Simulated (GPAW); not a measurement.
Runs of GPAW 26.7.0 on Al2O3. Symmetry: C2/c, No. 15, monoclinic system. The conventional cell has a = 8.807 Å, b = 5.701 Å, c = 5.112 Å, α = 90.00°, β = 115.17°, γ = 90.00°. Around Al (site symmetry 1) lie 5 O at 1.76 to 2.00 Å. O (site symmetry 1) is surrounded by 3 Al at 1.76 to 1.88 Å. O (site symmetry 2) is surrounded by 4 Al at 1.87 to 2.00 Å. The cell comes from a database or a generator and needn't be the stable form of this composition.

```csv
task,cell,smearing,response ecut,maxiter,response k mesh,response bands,kernels,gap on the mesh (eV)
dielectric tensor,"C2/c, 11.62 Å³/atom",fermi-dirac 0.001 eV,80 eV,150,3 × 3 × 3,104,["RPA"],4.58
dielectric tensor,"C2/c, 11.38 Å³/atom",fermi-dirac 0.001 eV,80 eV,150,3 × 3 × 3,104,["RPA"],4.72
dielectric tensor,"C2/c, 11.85 Å³/atom",fermi-dirac 0.001 eV,80 eV,150,3 × 3 × 3,104,["RPA"],4.44
dielectric tensor,"C2/c, 12.09 Å³/atom",fermi-dirac 0.001 eV,80 eV,150,3 × 3 × 3,104,["RPA"],(a)
single point,"C2/c, 11.85 Å³/atom",fermi-dirac 0.05 eV,-,120,-,-,-,4.44
```

Alike in all rows: level LDA; potentials or basis the program's PAW data sets (release 1.2.1) made for this functional, pw; no spin polarisation; k mesh 3 × 3 × 3; cutoff (eV) 650; the mesh is coarse, so values aren't converged.

Problem. Estimate the missing entries.

Solution. (a) 4.31.

Caveats: all runs use coarse meshes; the long-wavelength limit can be off by a per cent or two (some runs); an odd mesh through Γ misses points on the zone boundary, where band edges often lie (some runs); the cutoff is short for stress and forces, so pressures can be off by a GPa or more (some runs).

Time and hardware: 5 timed runs behind this (inputs of 10 atoms) took 41 s to 4.7 min of wall time each (median 4.5 min), on one thread of Arm Neoverse V2. Among them: LDA single point, 41 s. The hosts were shared with other jobs.
